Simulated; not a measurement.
# La: levels along high-symmetry lines

```
CELL_PARAMETERS angstrom
0.00000 2.66133 2.66133
2.66133 0.00000 2.66133
2.66133 2.66133 0.00000
ATOMIC_POSITIONS crystal
La 0.00000 0.00000 0.00000
```

Structure from Materials Project entry mp-156 (possibly hypothetical), not relaxed further.

Spin–orbit coupling is left out, though it moves levels of the heavy atoms by tenths of an eV or more.

Level of theory: DFT, r2SCAN, all-electron LAPW, scalar-relativistic.

Sampling and basis: a Γ-centred 13×13×13 k mesh, Fermi–Dirac smearing of 0.08 eV, basis error target 0.25 meV/atom, no spin polarisation.

Points in fractions of the reciprocal vectors of this cell: Γ (0, 0, 0), X (0.5, 0, 0.5), U (0.625, 0.25, 0.625), K (0.375, 0.375, 0.75), L (0.5, 0.5, 0.5), W (0.5, 0.25, 0.75). The path joins them by straight lines in the order Γ–X–U–K–Γ–L–W–X; legs that retrace an earlier one aren't tabulated. Energies are in eV from the Fermi level.

Q: List the levels at Γ between -20 and 1.5 eV.

A: -16.57 (×3), -3.31.

Q: List the levels at W between -20 and 1.5 eV.

A: -17.49 (×2), -17.10, -0.88, 0.46 (×2).

Q: List the levels at L between -20 and 1.5 eV.

A: -17.97, -16.75 (×2), -1.75, 1.42 (×2).

Q: What is the band gap?

A: none: with an odd electron count and no spin polarisation the bands can't all be full, a metal in this set-up (spin order or a larger cell could open a gap).

Cost: the run behind this took 13 s (wall time) on one thread (processor not recorded). The program was a development build.
